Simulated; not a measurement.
The cell is COD entry 1510226, as deposited and not checked against the literature; nothing was relaxed.

An input for LuAu and the output that it gave: DFT, PBE, all-electron LAPW, scalar-relativistic.

```yaml
crystal:
  lattice:
    - [3.4955, 0.0, 0.0]
    - [0.0, 3.4955, 0.0]
    - [0.0, 0.0, 3.4955]
  atoms:
    - { symbol: Lu, position: [0.5, 0.5, 0.5] }
    - { symbol: Au, position: [0.0, 0.0, 0.0] }
kpoints:
  mp_grid: { grid: [10, 10, 10] }
  band_path:
    path:
      - [0.0, 0.0, 0.0]
      - [0.0, 0.5, 0.0]
      - [0.5, 0.5, 0.0]
      - [0.0, 0.0, 0.0]
      - [0.5, 0.5, 0.5]
      - [0.0, 0.5, 0.0]
      - [0.5, 0.5, 0.5]
      - [0.5, 0.5, 0.0]
    npoints: 8
scf:
  occupations: { method: fermi_dirac, width: 0.08 }
hamiltonian:
  xc: pbe
  pseudopotentials: { kind: all_electron, lapw: { basis_error: 0.00025 } }
output:
  forces: true
  stress: true
  eigenvalues: true
  populations: true
  dos: { projected: true, de: 0.2, e_range: [-14, 8] }
```

The log:

```
Lu: projections on atomic orbitals take those of the free atom 1s2 2s2 2p6 3s2 3p6 3d10 4s2 4p6 4d10 4f14 5s2 5p6 5d1 6s2, of charge +0.00 (hamiltonian.pseudopotentials.projection_atoms)
Au: projections on atomic orbitals take those of the free atom 1s2 2s2 2p6 3s2 3p6 3d10 4s2 4p6 4d10 4f14 5s2 5p6 5d10 6s1, of charge +0.00 (hamiltonian.pseudopotentials.projection_atoms)
LAPW: plane waves up to 8.355 Å⁻¹, error target 2.5e-4 eV per atom; small_component_spin mean_spin; Lu in spheres of 1.540 Å, 41 of its electrons in bands, Dirac shells []; Au in spheres of 1.487 Å, 43 of its electrons in bands, Dirac shells []
Engine: dft
Pseudopotentials: kind: all_electron
Pseudopotential: Lu, LAPW, valence charge 41, Koelling and Harmon's equation, gaussian nucleus
Pseudopotential: Au, LAPW, valence charge 43, Koelling and Harmon's equation, gaussian nucleus
Functional definition: PBE
  parameter kappa = 0.804
  parameter beta = 0.06672455060314922
  exchange = pbe_x(kappa = kappa, mu = beta*pi^2/3)
  correlation = pbe_c(beta = beta)
Crystal: 2 atoms, lattice volume = 42.710 Å³
Basis set: ecut = 265.93935884523506 eV, 437 PW (Γ), exchange–correlation at level 2
Bands: 51, of which v1, the nominal top of the filled ones, is band 42 counted from 1 (41 counted from 0)
Symmetry: 48 space group operations
Space group: Pm-3m (ITA 221), of the structure as read, at distance tolerance 3.5e-5 Å
k-points: 56 of 1000
Non-local potential: Lu, projectors of the file, none
Non-local potential: Au, projectors of the file, none
Initial density: superposition of atomic densities (chi_scale 0.1, normalization cell, long waves kept (reshape's long-wave potential 0.00 eV rms))
Initial wavefunctions: plane waves of lowest kinetic energy (no species holds an atomic orbital)
Functional: x = pbe(κ = 0.804, μ = 0.2195149727645171), c = pbe(β = 0.06672455060314922)
iter 1 solved again at ethr=3.20e-4 eV; its pass at ethr=1.00e-1 eV (dr2=2.69e-1 eV) is discarded
SCF iter   1: F=—  HF=-913470.449873 eV  |F-HF|=—  |Δ(HF+E_count)|=         —  Δρ=2.69e-2  dr2=2.69e-1  ethr=3.20e-4  ⟨swp⟩=2.8  Hψ=17020  notcnv=0
preconditioner: auto → Kerker (q_TF=auto, 3.054 Å⁻¹)  [metal: Δε(μ)=0.077 eV  Ē_g=14.667 eV  σ=0.080 eV  W_gap=0.23  n_scr=18 (ndim 8)  ℏωp=33.1 eV  f_vac=0.000  D(μ)=1.18/eV (n_scr^D=6)]
SCF iter   2: F=—  HF=-913470.023374 eV  |F-HF|=—  |Δ(HF+E_count)|=   4.26e-1  Δρ=1.82e-2  dr2=3.20e-1  ethr=3.20e-4  ⟨swp⟩=2.5  Hψ=8797  notcnv=0
SCF iter   3: F=—  HF=-913469.684715 eV  |F-HF|=—  |Δ(HF+E_count)|=   3.39e-1  Δρ=1.08e-2  dr2=8.77e-2  ethr=3.20e-4  ⟨swp⟩=2.0  Hψ=8075  notcnv=0
SCF iter   4: F=—  HF=-913469.667604 eV  |F-HF|=—  |Δ(HF+E_count)|=         —  Δρ=5.36e-3  dr2=2.44e-2  ethr=1.04e-4  ⟨swp⟩=2.0  Hψ=8042  notcnv=0
the basis was enlarged: its passes take 651.2 KiB over the memory plan, 1 of 1 planned eigensolver slots
SCF iter   5: F=—  HF=-913469.666182 eV  |F-HF|=—  |Δ(HF+E_count)|=   1.42e-3  Δρ=3.42e-3  dr2=1.06e-2  ethr=2.90e-5  ⟨swp⟩=2.0  Hψ=8426  notcnv=0
SCF iter   6: F=—  HF=-913469.668174 eV  |F-HF|=—  |Δ(HF+E_count)|=   1.99e-3  Δρ=1.39e-3  dr2=1.52e-3  ethr=1.27e-5  ⟨swp⟩=2.0  Hψ=8304  notcnv=0
SCF iter   7: F=—  HF=-913469.663772 eV  |F-HF|=—  |Δ(HF+E_count)|=   4.40e-3  Δρ=8.76e-4  dr2=6.45e-4  ethr=1.81e-6  ⟨swp⟩=2.0  Hψ=8429  notcnv=0
SCF iter   8: F=—  HF=-913469.663569 eV  |F-HF|=—  |Δ(HF+E_count)|=   2.03e-4  Δρ=4.33e-4  dr2=7.78e-5  ethr=7.68e-7  ⟨swp⟩=2.0  Hψ=8429  notcnv=0
SCF iter   9: F=—  HF=-913469.663590 eV  |F-HF|=—  |Δ(HF+E_count)|=   2.09e-5  Δρ=1.38e-4  dr2=1.19e-5  ethr=9.26e-8  ⟨swp⟩=2.0  Hψ=8429  notcnv=0
iter 10 solved again at ethr=5.39e-10 eV; its pass at ethr=1.42e-8 eV (dr2=4.53e-7 eV) is discarded
SCF iter  10: F=—  HF=-913469.663591 eV  |F-HF|=—  |Δ(HF+E_count)|=   6.56e-7  Δρ=3.59e-5  dr2=4.52e-7  ethr=5.39e-10  ⟨swp⟩=2.0  Hψ=14314  notcnv=0
SCF iter  11: F=-913469.663591 eV  HF=-913469.663591 eV  |F-HF|=3.03e-8  |Δ(HF+E_count)|=   1.65e-7  Δρ=1.25e-5  dr2=6.12e-8  ethr=5.39e-10  ⟨swp⟩=2.4  Hψ=8461  notcnv=0
SCF 1 converged in 11 iterations: F = -913469.663591 eV  dr2 = 6.12e-8
the search or the solves at the SCF's close seem to have found levels that the self-consistency loop had missed (the run counts 1). By its estimate they hold under 1e-12 electrons; where the run keeps them, the occupations were computed again with them
NSCF: frozen V_eff on 57 k-points
SCF converged after 11 iterations
Free energy (F): -913469.663591 eV
Harris-Foulkes:  -913469.663591 eV  (|F-HF|=3.03e-8)
Internal energy: -913469.644765 eV  (E = F + TS)
E sigma→0 (E₀):  -913469.654178 eV
Entropy (-TS):   -0.018826 eV (-9.413 meV/atom)
Fermi energy:    20.837194 eV
--- Per-component energies (eV) ---
  E_band       = -7558.770101
  E_kinetic    = 1029035.648682
  E_xc         = -18124.484924
  E_electrostatic = -1924380.808523  (all electrons and nuclei)
  E_smearing   = -0.018826  (= −TS)
  E_closure    = 0.000000  (closes the sum)
  E_atoms      = -913460.218923  (free atoms, spherical and without spin; not in F)
  Σ components = -913469.663591   (vs F -913469.663591, Δ=0.00e0)
  Basis errors (estimates in eV, not in F): energy 6.4e-5 per atom: plane waves 5.3e-5 (2.8e-5 summed), levels above the bands 1.8e-60, relativity 1.0e-8, radial functions 1.0e-5, core shells 4.8e-9; eigenvalues (radial functions only) 1.0e-6; not estimated: angular momenta, meshes, grids; target (lapw.basis_error) 2.5e-4; muffin-tin radii Lu 1.540 Å, Au 1.487 Å
--- Forces (eV/Å), atoms counted from 1 ---
  atom   1  Lu    -0.00000000    -0.00000000    -0.00000000
  atom   2  Au    -0.00000000    -0.00000000     0.00000000
  max |Σ_I F_I| component: 3.04e-31 eV/Å
--- Stress (GPa, compression-positive) ---
        3.554295       0.000000       0.000000
        0.000000       3.554295       0.000000
        0.000000       0.000000       3.554295
  P = ⅓ Tr σ = 3.5543 GPa (35.543 kbar)
--- Band table (eV; the first three rows and the last of 56) ---
  k-point 0: bands = ["-332.4448", "-332.4448", "-332.4448", "-302.7452", "-302.7452", "-302.7452", "-302.7289", "-302.7289", "-166.4410", "-166.4410", "-166.4309", "-166.4309", "-166.4309", "-85.3994", "-58.4949", "-58.4831", "-58.4831", "-58.4831", "-58.4739", "-58.4739", "-58.4739", "-36.7941", "-36.7941", "-36.7941", "-35.7222", "-6.3105", "-6.3105", "-6.3105", "12.4492", "14.9688", "14.9688", "15.5327", "15.5327", "15.5327", "15.5402", "15.5402", "15.5402", "15.5652", "16.3266", "16.3266", "16.3266", "22.1260", "22.1260", "26.1186", "26.1186", "26.1186", "26.7336", "26.7336", "26.7336", "30.7031", "34.7547"]
  k-point 1: bands = ["-332.4448", "-332.4448", "-332.4448", "-302.7452", "-302.7452", "-302.7452", "-302.7289", "-302.7289", "-166.4410", "-166.4410", "-166.4309", "-166.4309", "-166.4309", "-85.3994", "-58.4949", "-58.4831", "-58.4831", "-58.4831", "-58.4739", "-58.4739", "-58.4739", "-36.7954", "-36.7940", "-36.7940", "-35.7209", "-6.3358", "-6.3090", "-6.3090", "12.6239", "14.9852", "15.0540", "15.5244", "15.5244", "15.5368", "15.5393", "15.5393", "15.5474", "15.5582", "16.3192", "16.3192", "16.3624", "22.0308", "22.0823", "25.1106", "25.1106", "26.0029", "26.0575", "27.9055", "27.9055", "31.5581", "34.3228"]
  k-point 2: bands = ["-332.4448", "-332.4448", "-332.4448", "-302.7452", "-302.7452", "-302.7452", "-302.7289", "-302.7289", "-166.4410", "-166.4410", "-166.4309", "-166.4309", "-166.4309", "-85.3994", "-58.4949", "-58.4831", "-58.4831", "-58.4831", "-58.4739", "-58.4739", "-58.4739", "-36.7988", "-36.7938", "-36.7938", "-35.7177", "-6.4014", "-6.3049", "-6.3049", "13.1279", "15.0229", "15.2837", "15.4916", "15.4916", "15.5067", "15.5328", "15.5474", "15.5474", "15.6352", "16.3023", "16.3023", "16.4509", "21.6167", "21.7781", "24.0590", "24.0590", "25.2177", "25.8989", "29.4589", "29.4589", "32.7412", "33.6653"]
  k-point 55: bands = ["-332.4448", "-332.4448", "-332.4448", "-302.7452", "-302.7452", "-302.7452", "-302.7289", "-302.7289", "-166.4410", "-166.4410", "-166.4309", "-166.4309", "-166.4309", "-85.3990", "-58.4949", "-58.4831", "-58.4831", "-58.4831", "-58.4739", "-58.4739", "-58.4739", "-36.8023", "-36.8023", "-36.8023", "-35.6969", "-6.5062", "-6.5062", "-6.5062", "15.4776", "15.5281", "15.5281", "15.5281", "15.5685", "15.5685", "15.5685", "15.5810", "15.5810", "15.5810", "17.1133", "17.1133", "19.1606", "19.1606", "19.1606", "21.3289", "27.2503", "27.2503", "27.8740", "27.8740", "27.8740", "28.0825", "32.3280"]
--- Löwdin populations: 2 sites ---
  site symbol       q [e]
     0     Lu     71.1881
     1     Au     78.5608
  spilling = 0.001674 (of n_electrons = 150.000000)
```

The run behind this (2 atoms in its input) took 54 s (wall time) on one thread (processor not recorded). The program was a development build.
